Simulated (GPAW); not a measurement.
**CrN: single point with PBEsol**

Crystal: CrN.

```
Cr N
1.0
     1.50458    0.86867    2.28013
    -1.50458    0.86867    2.28013
     0.00000   -1.73733    2.28013
Cr N
1 1
Direct
  0.01134 0.00044 0.98749
  0.48706 0.52247 0.48510
```

The cell is a database's computed one.

The cell isn't the ideal one: atoms moved at random, drawn with an rms of 0.05 Å.

```
Program             : GPAW 26.7.0
Task                : single point
Functional          : PBEsol
Potentials or basis : PAW data sets generated in the run's folder for this functional
Cutoff              : 800 eV
Basis               : pw
k mesh              : 11 × 11 × 11
Occupations         : fermi-dirac, width 0.05 eV
Spin                : collinear spin, ferromagnetic start
Starting moments    : [3.0, 0.0] μB
Maxiter             : 150
```

The pressure is -10.2 GPa. The largest force is 0.108 eV/Å, the band gap on the k mesh is none (metal or under the smearing width) and the net moment is 2.32 μB per cell. The site moments are Cr +2.21; N -0.03 μB.

Forces in eV/Å, atoms in the order of the input:
```
Cr  -0.102  0.004 -0.034
N    0.102 -0.004  0.034
```

Stress tensor (GPa, compression positive):
```
-14.36  -0.12   0.26
 -0.12 -15.24  -0.51
  0.26  -0.51  -1.10
```

Levels at points of the mesh, in eV from the Fermi level:
Spin up:
```csv
k point,band 4,band 5,band 6,band 7,band 8,band 9,band 10,band 11
"(0.00, 0.00, 0.00)",-2.14,-1.92,-1.63,-1.39,-1.11,-0.69,5.64,10.29
```
Spin down:
```tsv
k point	band 1	band 2	band 3	band 4	band 5	band 6	band 7	band 8
(0.00, 0.00, 0.00)	-17.31	-1.91	-1.89	-1.41	-0.30	-0.25	0.29	0.41
```

It took 2.3 min on 1 thread of AMD EPYC 9R45 96-Core Processor (Zen 5) (shared host), peak memory 0.61 GiB.

Caveat: a cell with one magnetic atom can't hold antiferromagnetic order, which such compounds often take.
